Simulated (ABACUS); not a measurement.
NiPt in ABACUS: the effect of functional

Crystal: NiPt.

```
CELL_PARAMETERS angstrom
2.72789 0.00000 0.00000
0.00000 2.72789 0.00000
0.00000 0.00000 3.60202
ATOMIC_POSITIONS crystal
Pt 0.00000 0.00000 0.00000
Ni 0.50000 0.50000 0.50000
```

The cell comes from a database or a generator and needn't be the stable form of this composition.

The cell isn't the ideal one: volume scaled by 1.02.

Alike in all runs:

* Program: ABACUS 3.10.1
* Task: equation of state
* Potentials or basis: SG15 ONCV 1.2 PBE
* Cutoff: 1333 eV
* Density cutoff: 5333 eV
* Basis: plane waves
* k mesh: 7 × 7 × 6
* Occupations: fermi-dirac, width 0.05 eV
* Spin: collinear spin, ferromagnetic start
* Starting moments: [0.0, 1.0] μB

```tsv
functional	pressure (GPa)	moment (μB)
LDA	-16.8	0.92
PBEsol	?	?
SCAN	-7.2	1.46
TPSS	-4.0	1.10
```

What does the run with functional PBEsol give?

Pressure -9.1 GPa; moment 1.05 μB.

Caveats: the potentials were made for another functional, which shifts forces and pressure.

Wall times with 2 atoms in the input: PBEsol equation of state, 30 s; LDA equation of state, 30 s; TPSS equation of state, 95 s; SCAN equation of state, 2.5 min. They ran on 4 MPI ranks of Intel Xeon 6975P-C (Granite Rapids). Each time covers all that its run computed. The hosts were shared, so the times are rough.
